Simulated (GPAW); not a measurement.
Here is a GPAW 26.7.0 calculation.

run.py

```python
from ase import Atoms
from ase.dft.bandgap import bandgap
from ase.io import write
from ase.units import Bohr, GPa
from gpaw import GPAW, PW, setup_paths
from gpaw.elf import elf_from_dft_calculation

setup_paths.insert(0, '.')

atoms = Atoms(['Hg', 'Te'],
              cell=[[-0.029588, 3.138801, 3.221534],
                    [3.219294, -0.04238, 3.234327],
                    [3.147295, 3.079594, 0.029619]],
              scaled_positions=[[0.0, 0.0, 0.0],
                                [0.5, 0.5, 0.5]],
              pbc=True)
atoms.set_initial_magnetic_moments([0.5, 0.0])

calc = GPAW(mode=PW(600),
            xc='PBE',
            kpts={'size': (6, 6, 6), 'gamma': True},
            occupations={'name': 'fermi-dirac', 'width': 0.05},
            setups={'Hg': 'jth', 'Te': 'jth'},
            nbands=-9,
            symmetry={'point_group': False},
            charge=-1,
            maxiter=50,
            txt='gpaw.txt')
atoms.calc = calc
energy = atoms.get_potential_energy()
forces = atoms.get_forces()
stress = atoms.get_stress()
calc.write('gs.gpw')
write('result.traj', atoms)
print(f'Energy: {energy:.6f} eV')
print('Forces (eV/A):')
print(forces.round(4))
print('Stress (GPa):', (stress / GPa).round(3))
print('Moments:', calc.get_magnetic_moments().round(3))
print('Fermi level:', round(calc.get_fermi_level(), 4), 'eV')
print(f'Gap: {bandgap(calc)[0]:.4f} eV, direct: {bandgap(calc, direct=True)[0]:.4f} eV')

# fields on the real-space grid
write('density.cube', atoms, data=calc.get_pseudo_density() * Bohr**3)
write('potential.cube', atoms, data=calc.get_electrostatic_potential())
write('spin.cube', atoms, data=(calc.get_pseudo_density(spin=0) - calc.get_pseudo_density(spin=1)) * Bohr**3)
write('elf.cube', atoms, data=elf_from_dft_calculation(calc).data)
```

Potentials or basis: JTH PAW 2.0, PBE, pw.

Run with:

```sh
$ OMP_NUM_THREADS=1 python run.py
```

Problem. Predict the pressure.

Solution. 23.5 GPa.

Problem. Predict the band gap on the k mesh.

Solution. None (metal or under the smearing width).

Stress tensor (GPa, compression positive):
```
23.66 -0.05  0.00
-0.05 23.22  0.04
 0.00  0.04 23.73
```

Caveat: the cell carries a net charge on a neutralising background, which shifts energy and pressure; the program truncates these outside data sets. The run has no spin-orbit coupling, so splittings on Hg, Te are missing.

The GPAW run behind this (2 atoms in its input) needed 4.1 min (wall time) on one thread of Arm Neoverse V1. The host was shared with other jobs.
